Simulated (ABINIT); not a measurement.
# BaO2 (I4/mmm) in ABINIT: further runs, part 2 of 2

ABINIT 10.8.3 (patched build).

### 3 Band structure, LDA

Input file run.abi:

```
# Datasets: ground state, then fixed potential
ndtset 2

# Pseudopotentials
pp_dirpath "./"
pseudos "Ba.LDA_PW-JTH.xml, O.LDA_PW-JTH.xml"

# Structure
acell 8.1747716943 8.1747716943 8.1747716943
rprim
    -0.4393996006     0.4393996006     0.7834896183
     0.4393996006    -0.4393996006     0.7834896183
     0.4393996006     0.4393996006    -0.7834896183
ntypat 2
znucl 56 8
natom 3
typat 1 2 2
xred
     0.0000000000     0.0000000000     0.0000000000
     0.6093000000     0.6093000000     0.0000000000
     0.3907000000     0.3907000000     0.0000000000

# Plane-wave basis
ecut 23.0
pawecutdg 45.0

# Exchange and correlation
ixc 7

# Bands and occupations
occopt 3
tsmear 0.00183747

# SCF cycle
nstep 100

# Output
iomode 3
prtwf 0
prteig 0
prtebands 0
enunit 1
prtden1 1

# Dataset 1
kptopt1 1
ngkpt1 10 10 10
nshiftk1 1
shiftk1 0.0 0.0 0.0
nband1 15
tolvrs1 1.0e-9

# Dataset 2: bands along G-X-Y-S-G-Z-S1-N-P-Y1-Z
iscf2 -2
getden2 1
nband2 21
nbdbuf2 4
tolwfr2 1.0e-11
kptopt2 -10
ndivsm2 6
prteig2 1
kptbounds2
     0.0000000000     0.0000000000     0.0000000000
     0.0000000000     0.0000000000     0.5000000000
    -0.1572616499     0.1572616499     0.5000000000
    -0.3286308249     0.3286308249     0.3286308249
     0.0000000000     0.0000000000     0.0000000000
     0.5000000000     0.5000000000    -0.5000000000
     0.3286308249     0.6713691751    -0.3286308249
     0.0000000000     0.5000000000     0.0000000000
     0.2500000000     0.2500000000     0.2500000000
     0.5000000000     0.5000000000    -0.1572616499
     0.5000000000     0.5000000000    -0.5000000000
```

Potentials or basis: JTH PAW LDA v2.0.

On the command line:

```
$ abinit run.abi > log 2>&1
```

run.abo:

```text
.Version 10.8.3 of ABINIT
 DATASET    1 : space group I4/m m m (#139); Bravais tI (body-center tetrag.)
================================================================================
 Values of the parameters that define the memory need for DATASET  1.
     intxc =       0    ionmov =       0      iscf =      17    lmnmax =      18
     lnmax =       6     mgfft =      36  mpssoang =       3    mqgrid =    3001
     natom =       3  nloc_mem =       2    nspden =       1   nspinor =       1
    nsppol =       1      nsym =      16    n1xccc =       1    ntypat =       2
    occopt =       3   xclevel =       1
       mpw =        1762          nfft =       46656          nkpt =         102
 PAW method is used; the additional fine FFT grid is defined by:
   mgfftf=        50    nfftf =    125000
================================================================================
================================================================================

 DATASET    2 : space group I4/m m m (#139); Bravais tI (body-center tetrag.)
================================================================================
 Values of the parameters that define the memory need for DATASET  2.
     intxc =       0    ionmov =       0      iscf =      -2    lmnmax =      18
     lnmax =       6     mgfft =      36  mpssoang =       3    mqgrid =    3001
     natom =       3  nloc_mem =       2    nspden =       1   nspinor =       1
    nsppol =       1      nsym =      16    n1xccc =       1    ntypat =       2
    occopt =       3   xclevel =       1
       mpw =        1762          nfft =       46656          nkpt =         122
[... 1822 lines left out ...]
 -23.38763  -17.95915  -12.63957   -8.53870   -8.45966   -7.40660   -2.73036   -0.95053
  -0.81589    2.67067    2.67761    4.78211    6.91739    8.59175   10.42515   10.75254
  11.33312   12.29500   13.53146   15.96990   16.38737
 kpt# 121, nband= 21, wtk=  1.00000, kpt=  0.5000  0.5000 -0.4736 (reduced coord)
 -23.39333  -17.94739  -12.65541   -8.51310   -8.49291   -7.39296   -2.72225   -0.85126
  -0.81644    2.68083    2.68224    4.67717    6.91126    8.48537   10.68366   10.88309
  11.36032   11.82875   13.56757   16.16131   16.27286
 kpt# 122, nband= 21, wtk=  1.00000, kpt=  0.5000  0.5000 -0.5000 (reduced coord)
 -23.39526  -17.94334  -12.66072   -8.50444   -8.50444   -7.38833   -2.71952   -0.81654
  -0.81654    2.68380    2.68380    4.64192    6.90924    8.44805   10.66045   11.34000
  11.36966   11.36966   13.58113   16.23288   16.23288

== END DATASET(S) ==============================================================
================================================================================

 -outvars: echo values of variables after computation  --------
            acell      8.1747716943E+00  8.1747716943E+00  8.1747716943E+00 Bohr
           etotal1    -5.8330733599E+01
            fcart1    -5.7824115866E-19 -0.0000000000E+00 -5.7824115866E-19
                      -1.3634454046E-18 -2.5199277219E-18 -1.0669832344E-02
                       1.9416865632E-18  2.5199277219E-18  1.0669832344E-02
            rprim     -4.3939960060E-01  4.3939960060E-01  7.8348961830E-01
                       4.3939960060E-01 -4.3939960060E-01  7.8348961830E-01
                       4.3939960060E-01  4.3939960060E-01 -7.8348961830E-01
           strten1     1.0062548227E-04  1.0062548227E-04  1.7915271561E-04
                       0.0000000000E+00  0.0000000000E+00  0.0000000000E+00
           xangst      0.0000000000E+00  0.0000000000E+00  0.0000000000E+00
                       4.6769403020E-17  1.3922840592E-17  4.1302009774E+00
                      -3.2920554602E-17  7.1838098635E-17  2.6483990183E+00
             xred      0.0000000000E+00  0.0000000000E+00  0.0000000000E+00
                       6.0930000000E-01  6.0930000000E-01  1.5964920995E-17
                       3.9070000000E-01  3.9070000000E-01  1.0237148585E-17
 Calculation completed.
```

Results:

| Quantity | Value |
| --- | --- |
| Free energy | -1587.2601 eV |
| Pressure | -3.7 GPa |
| Largest force | 0.549 eV/Å |
| Band gap on the k mesh | 1.96 eV, direct |
| Band gap along the path | 1.96 eV, direct |

Forces in eV/Å, atoms in the order of the input:
```
Ba   0.000  0.000  0.000
O    0.000  0.000 -0.549
O    0.000  0.000  0.549
```

Levels at the corners of the path, in eV from the valence-band top:
| point | band 7 | band 8 | band 9 | band 10 | band 11 | band 12 | band 13 | band 14 | band 15 | band 16 |
| --- | --- | --- | --- | --- | --- | --- | --- | --- | --- | --- |
| Γ | -6.42 | -3.52 | -3.52 | -1.21 | -1.21 | 3.15 | 4.41 | 5.00 | 7.18 | 7.23 |
| X | -5.80 | -3.22 | -3.15 | -2.37 | -0.25 | 4.72 | 6.29 | 6.53 | 7.96 | 8.95 |
| Y | -5.72 | -4.06 | -3.31 | -1.62 | -0.19 | 4.60 | 5.91 | 6.64 | 7.36 | 8.04 |
| S | -5.63 | -4.49 | -4.36 | -0.30 | -0.18 | 4.37 | 4.38 | 5.56 | 7.61 | 7.69 |
| Γ | -6.42 | -3.52 | -3.52 | -1.21 | -1.21 | 3.15 | 4.41 | 5.00 | 7.18 | 7.23 |
| Z | -5.40 | -3.50 | -3.50 | 0.00 | 0.00 | 1.96 | 4.23 | 5.76 | 7.98 | 8.66 |
| S1 | -5.63 | -4.49 | -4.36 | -0.30 | -0.18 | 4.37 | 4.38 | 5.56 | 7.61 | 7.69 |
| N | -4.96 | -4.82 | -4.66 | -0.47 | -0.34 | 2.98 | 4.86 | 5.91 | 7.16 | 8.93 |
| P | -4.93 | -3.27 | -3.27 | -1.24 | -1.24 | 3.35 | 6.44 | 6.44 | 6.55 | 10.12 |
| Y1 | -5.72 | -4.06 | -3.31 | -1.62 | -0.19 | 4.60 | 5.91 | 6.64 | 7.36 | 8.04 |
| Z | -5.40 | -3.50 | -3.50 | 0.00 | 0.00 | 1.96 | 4.23 | 5.76 | 7.98 | 8.66 |

Caveat: this set's barium file shifts pressures by 1.5 GPa and gaps by 0.1 eV against other sets; spin-orbit coupling is left out, which moves the levels of the heavy elements; the atomic spheres overlap.

### 4 Band structure, PBEsol

Edit run.abi of step 3 so:

```diff
@@ -5,3 +5,3 @@
 pp_dirpath "./"
-pseudos "Ba.LDA_PW-JTH.xml, O.LDA_PW-JTH.xml"
+pseudos "Ba.GGA_PBE-JTH.xml, O.GGA_PBE-JTH.xml"
 
@@ -25,5 +25,6 @@
 pawecutdg 45.0
+pawxcdev 0
 
 # Exchange and correlation
-ixc 7
+ixc -116133
```

Potentials or basis: JTH PAW PBE v2.0.

On the command line:

```
$ abinit run.abi > log 2>&1
```

It converged, with:

| Property | Result |
| --- | --- |
| Free energy | -1580.6238 eV |
| Pressure | -0.3 GPa |
| Largest force | 0.245 eV/Å |
| Band gap on the k mesh | 2.01 eV, direct |
| Band gap along the path | 2.01 eV, direct |

Forces on the atoms (eV/Å):
```
Ba   0.000  0.000  0.000
O    0.000  0.000 -0.245
O    0.000  0.000  0.245
```

Stress tensor (GPa, compression positive):
```
-0.12  0.00  0.00
 0.00 -0.12  0.00
 0.00  0.00 -0.62
```

Levels at the corners of the path, in eV from the valence-band top:
```csv
point,band 9,band 10,band 11,band 12,band 13,band 14
Γ,-3.52,-1.20,-1.20,3.20,4.48,5.12
X,-3.16,-2.36,-0.25,4.84,6.31,6.50
Y,-3.32,-1.61,-0.19,4.71,5.93,6.67
S,-4.36,-0.30,-0.18,4.41,4.47,5.59
Γ,-3.52,-1.20,-1.20,3.20,4.48,5.12
Z,-3.51,0.00,0.00,2.01,4.33,5.82
S1,-4.36,-0.30,-0.18,4.41,4.47,5.59
N,-4.65,-0.47,-0.34,3.04,4.90,5.94
P,-3.28,-1.23,-1.23,3.43,6.45,6.45
Y1,-3.32,-1.61,-0.19,4.71,5.93,6.67
Z,-3.51,0.00,0.00,2.01,4.33,5.82
```

Caveat: this set's barium file shifts pressures by 1.5 GPa and gaps by 0.1 eV against other sets; the PAW data sets were made with another functional, which shifts forces and pressure a little; spin-orbit coupling is left out, which moves the levels of the heavy elements; the atomic spheres overlap. A hybrid or GW would open this gap; PBEsol tends to underestimate it.

### 5 Band structure, TB-mBJ

Edit run.abi of step 4 so:

```diff
@@ -5,3 +5,3 @@
 pp_dirpath "./"
-pseudos "Ba.GGA_PBE-JTH.xml, O.GGA_PBE-JTH.xml"
+pseudos "Ba.LDA_PW-JTH.xml, O.LDA_PW-JTH.xml"
 
@@ -23,8 +23,9 @@
 # Plane-wave basis
-ecut 23.0
-pawecutdg 45.0
-pawxcdev 0
+ecut 28.0
+pawecutdg 50.0
 
 # Exchange and correlation
-ixc -116133
+ixc -208012
+usekden 1
+pawxcdev 0
 
@@ -36,2 +37,5 @@
 nstep 100
+diemix 0.3
+optforces 0
+optstress 0
 
@@ -44,2 +48,3 @@
 prtden1 1
+prtkden1 1
 
@@ -47,3 +52,3 @@
 kptopt1 1
-ngkpt1 10 10 10
+ngkpt1 7 7 7
 nshiftk1 1
@@ -51,3 +56,3 @@
 nband1 15
-tolvrs1 1.0e-9
+tolvrs1 1.0e-7
 
@@ -56,2 +61,3 @@
 getden2 1
+getkden2 1
 nband2 21
```

Potentials or basis: JTH PAW LDA v2.0.

On the command line:

```
$ abinit run.abi > log 2>&1
```

It converged, with:

| Property | Result |
| --- | --- |
| Band gap on the k mesh | 4.03 eV, indirect (least direct gap 4.05 eV) |
| Band gap along the path | 3.98 eV, direct |

Levels at the corners of the path, in eV from the valence-band top:
| point | band 8 | band 9 | band 10 | band 11 | band 12 | band 13 | band 14 | band 15 |
| --- | --- | --- | --- | --- | --- | --- | --- | --- |
| Γ | -3.40 | -3.40 | -0.96 | -0.96 | 4.90 | 6.83 | 7.39 | 8.00 |
| X | -3.15 | -3.08 | -1.75 | -0.18 | 7.06 | 7.44 | 7.47 | 8.63 |
| Y | -3.84 | -3.22 | -1.16 | -0.14 | 6.80 | 7.23 | 8.16 | 8.22 |
| S | -4.12 | -4.10 | -0.18 | -0.14 | 6.06 | 6.44 | 7.19 | 8.38 |
| Γ | -3.40 | -3.40 | -0.96 | -0.96 | 4.90 | 6.83 | 7.39 | 8.00 |
| Z | -3.39 | -3.39 | 0.00 | 0.00 | 3.98 | 6.49 | 7.46 | 8.59 |
| S1 | -4.12 | -4.10 | -0.18 | -0.14 | 6.06 | 6.44 | 7.19 | 8.38 |
| N | -4.36 | -4.03 | -0.32 | -0.27 | 4.82 | 6.41 | 7.29 | 7.98 |
| P | -3.17 | -3.17 | -0.90 | -0.90 | 5.23 | 7.49 | 7.65 | 7.65 |
| Y1 | -3.84 | -3.22 | -1.16 | -0.14 | 6.80 | 7.23 | 8.16 | 8.22 |
| Z | -3.39 | -3.39 | 0.00 | 0.00 | 3.98 | 6.49 | 7.46 | 8.59 |

Caveat: this set's barium file shifts pressures by 1.5 GPa and gaps by 0.1 eV against other sets; the constant c of TB-mBJ comes from the pseudo density here, which moves gaps by up to 0.3 eV between sets of potentials; the PAW data sets were made with another functional, which shifts forces and pressure a little; spin-orbit coupling is left out, which moves the levels of the heavy elements; the atomic spheres overlap.

### 6 For comparison

An earlier run on the cell as given: functional PBE; potentials or basis JTH PAW PBE v2.0; cutoff 626 eV; k mesh 10 × 10 × 10; occupations fermi-dirac, width 0.05 eV; no spin polarisation.

- Pressure: 4.3 GPa
- Largest force: 0.065 eV/Å
- Band gap on the k mesh: 2.17 eV, direct

### 7 Summary

| task | level | potentials or basis | k mesh | cutoff (eV) | fine-grid cutoff | gap on the mesh (eV) | pressure (GPa) | largest force (eV/Å) |
| --- | --- | --- | --- | --- | --- | --- | --- | --- |
| band structure | r2SCAN | JTH PAW PBE v2.0 | 10 × 10 × 10 | 762 | 1360.57 eV | 2.60 | 2.2 | 0.14 |
| band structure | LDA | JTH PAW LDA v2.0 | 10 × 10 × 10 | 626 | 1224.51 eV | 1.96 | -3.7 | 0.55 |
| band structure | PBEsol | JTH PAW PBE v2.0 | 10 × 10 × 10 | 626 | 1224.51 eV | 2.01 | -0.3 | 0.25 |
| band structure | TB-mBJ | JTH PAW LDA v2.0 | 7 × 7 × 7 | 762 | 1360.57 eV | 4.03 | - | - |
| single point | PBE | JTH PAW PBE v2.0 | 10 × 10 × 10 | 626 | 1224.51 eV | 2.17 | 4.3 | 0.07 |

Alike in all rows: no spin polarisation; cell as given; smearing fermi-dirac 0.05 eV.

Caveats: this set's barium file shifts pressures by 1.5 GPa and gaps by 0.1 eV against other sets; spin-orbit coupling is left out, which moves the levels of the heavy elements; the atomic spheres overlap; the PAW data sets were made with another functional, which shifts forces and pressure a little (some runs); totals of a meta-GGA on PAW files have another zero than those of a GGA (some runs); the constant c of TB-mBJ comes from the pseudo density here, which moves gaps by up to 0.3 eV between sets of potentials (some runs).

Absolute energies hang on the potentials; compare differences alone.
